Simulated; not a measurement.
input.yaml

```yaml
crystal:
  lattice:
    - [4.5400020208, 0.0, 0.0]
    - [-2.2700010104, 3.9317570832, 0.0]
    - [0.0, 0.0, 7.395]
  atoms:
    - { symbol: Mg, position: [0.3333333333, 0.6666666667, 0.0] }
    - { symbol: Mg, position: [0.6666666667, 0.3333333333, 0.5] }
    - { symbol: Te, position: [0.4159324155, 0.6666666667, 0.37] }
    - { symbol: Te, position: [0.6666666667, 0.3333333333, 0.87] }
basis:
  ecutwfc: 420
kpoints:
  mp_grid: { grid: [6, 6, 4] }
hamiltonian:
  xc: pbe
scf:
  occupations: { method: gaussian, width: 0.02 }
output:
  forces: true
  stress: true
  eigenvalues: true
  populations: true
```

It can be run as
```bash
dft run input.yaml --threads 1 --pin off --backend cpu --events-out ev --progress --plain --runs-dir out  # memory cap (--max-ram) not shown
```

These are results of DFT PBE, scalar-relativistic, plane waves, PAW, not measurements.

From the run's log, abridged:

```
Pseudopotentials: kind: paw
Pseudopotential: Mg, paw, valence charge 10, recommended cutoff 420 eV (normal)
Pseudopotential: Te, paw, valence charge 16, recommended cutoff 420 eV (normal)
Functional definition: PBE
Crystal: 4 atoms, lattice volume = 132.002 Å³
Basis set: ecut = 420 eV, 2575 PW (Γ), exchange–correlation on 64×64×100 points (8 copies of the dense FFT grid, shifted against one another)
Bands: 32, of which v1, the nominal top of the filled ones, is band 26 counted from 1 (25 counted from 0)
Symmetry: 1 space group operations
Space group: P1 (ITA 1), of the structure as read, at distance tolerance 5.1e-5 Å
k-points: 76 of 144 (time reversal used)
Initial density: superposition of atomic densities (neutral atoms: chi_scale 0, normalization atom), corrected by the library's trained network
Initial wavefunctions: pseudopotential atomic-orbital guess
Functional: x = pbe(κ = 0.804, μ = 0.21951497), c = pbe(β = 0.06672455)
SCF iter   1: F=—  HF=-17810.693777 eV  |F-HF|=—  |Δ(HF+E_count)|=         —  Δρ=9.07e-4  dr2=1.90e-3  ethr=1.77e-3  ⟨swp⟩=9.1  Hψ=11725  notcnv=0
SCF iter   2: F=—  HF=-17810.690443 eV  |F-HF|=—  |Δ(HF+E_count)|=   3.33e-3  Δρ=5.77e-4  dr2=9.07e-4  ethr=3.66e-6  ⟨swp⟩=3.1  Hψ=5542  notcnv=0  defer=114
SCF iter   3: F=—  HF=-17810.690275 eV  |F-HF|=—  |Δ(HF+E_count)|=   1.68e-4  Δρ=1.76e-4  dr2=4.14e-5  ethr=1.74e-6  ⟨swp⟩=3.0  Hψ=4237  notcnv=0  defer=114
SCF iter   4: F=—  HF=-17810.690314 eV  |F-HF|=—  |Δ(HF+E_count)|=   3.90e-5  Δρ=9.31e-5  dr2=1.08e-5  ethr=7.96e-8  ⟨swp⟩=2.0  Hψ=3678  notcnv=0  defer=114
SCF iter   5: F=—  HF=-17810.690316 eV  |F-HF|=—  |Δ(HF+E_count)|=   1.84e-6  Δρ=2.59e-5  dr2=1.13e-6  ethr=2.08e-8  ⟨swp⟩=2.0  Hψ=4134  notcnv=0  defer=114
SCF iter   6: F=-17810.690316 eV  HF=-17810.690316 eV  |F-HF|=1.77e-8  |Δ(HF+E_count)|=   5.01e-7  Δρ=3.61e-6  dr2=3.11e-8  ethr=1.92e-10  ⟨swp⟩=8.7  Hψ=12927  notcnv=0
SCF 1 converged in 6 iterations: F = -17810.690316 eV  dr2 = 3.11e-8
SCF converged after 6 iterations
Free energy (F): -17810.690316 eV
Harris-Foulkes:  -17810.690316 eV  (|F-HF|=1.77e-8)
Internal energy: -17810.690316 eV  (E = F + TS)
E sigma→0 (E₀):  -17810.690316 eV
Fermi energy:    5.906120 eV
--- Per-component energies (eV) ---
  E_band       = -1325.780443
  E_kinetic    = 514.013786
  E_local      = -6601.006739  (includes V_loc(G=0)·N_el)
  E_nonlocal   = -428.009932
  E_hartree    = 3146.078519
  E_xc         = -307.106183
  E_vxc        = -283.859592  (∫ρ·V_xc dr)
  E_paw        = -9911.298165  (= ΣΔE_a)
  E_vpaw       = -819.085868  (= ΣTr[D̂ρ^β])
  E_aug_tail   = -0.000391  (compensation charges beyond the density's cutoff)
  E_ewald      = -4223.361212
  E_smearing   =  0.000000  (= −TS)
--- Forces (eV/Å), atoms counted from 1 ---
  atom   1  Mg     0.03752573    -0.00532227    -0.11615253
  atom   2  Mg     1.69843742    -0.75846512     0.26890088
  atom   3  Te    -1.79615009     0.77857741    -0.37101970
  atom   4  Te     0.06017331    -0.01480278     0.21826193
--- Stress (GPa, compression-positive) ---
        2.814979      -2.600203       1.804216
       -2.600203       2.056491      -0.815511
        1.804216      -0.815511       2.680077
  P = ⅓ Tr σ = 2.5172 GPa (25.172 kbar)
--- Band table (eV; the first three rows and the last of 76) ---
  k-point 0: bands = ["-70.5645", "-70.5514", "-37.3260", "-37.3220", "-37.3193", "-37.3115", "-37.3005", "-37.2987", "-30.5773", "-30.5738", "-30.5693", "-30.5673", "-30.5634", "-30.5630", "-30.5553", "-30.5340", "-30.5176", "-30.5164", "-5.7675", "-5.1246", "1.1659", "3.8017", "4.2398", "4.4137", "4.5591", "4.7309", "7.0813", "7.6331", "9.8788", "9.9608", "10.1679", "10.5556"]
  k-point 1: bands = ["-70.5645", "-70.5514", "-37.3260", "-37.3220", "-37.3193", "-37.3115", "-37.3005", "-37.2987", "-30.5773", "-30.5739", "-30.5693", "-30.5673", "-30.5634", "-30.5630", "-30.5553", "-30.5340", "-30.5176", "-30.5164", "-5.6867", "-5.2351", "1.5163", "3.6391", "3.9229", "4.2650", "4.4260", "4.6725", "7.7450", "7.7852", "9.8507", "9.9428", "10.0311", "10.3388"]
  k-point 2: bands = ["-70.5645", "-70.5514", "-37.3260", "-37.3220", "-37.3193", "-37.3115", "-37.3005", "-37.2987", "-30.5773", "-30.5739", "-30.5693", "-30.5673", "-30.5634", "-30.5630", "-30.5553", "-30.5340", "-30.5176", "-30.5164", "-5.4807", "-5.4699", "2.4413", "2.4538", "3.9915", "4.2889", "4.3003", "4.6458", "8.0364", "8.0863", "9.7991", "10.0406", "10.1463", "10.5705"]
  k-point 75: bands = ["-70.5644", "-70.5514", "-37.3261", "-37.3220", "-37.3194", "-37.3116", "-37.3005", "-37.2986", "-30.5772", "-30.5737", "-30.5696", "-30.5678", "-30.5631", "-30.5629", "-30.5552", "-30.5336", "-30.5174", "-30.5165", "-5.0446", "-5.0196", "1.0712", "1.3259", "3.5839", "3.6502", "3.7521", "3.9407", "7.5317", "7.7397", "8.7873", "9.0199", "11.6341", "11.6611"]
--- Löwdin populations: 4 sites ---
  site symbol q [e]
     0     Mg      8.6783
     1     Mg      8.6679
     2     Te     17.1960
     3     Te     17.1744
  spilling = 0.005449 (of n_electrons = 52.000000)
```

The calculation finished and met its thresholds.

The PBE single point behind this (4 atoms in its input) needed 32 s (wall time) on one thread (processor not recorded). The program was a development build.
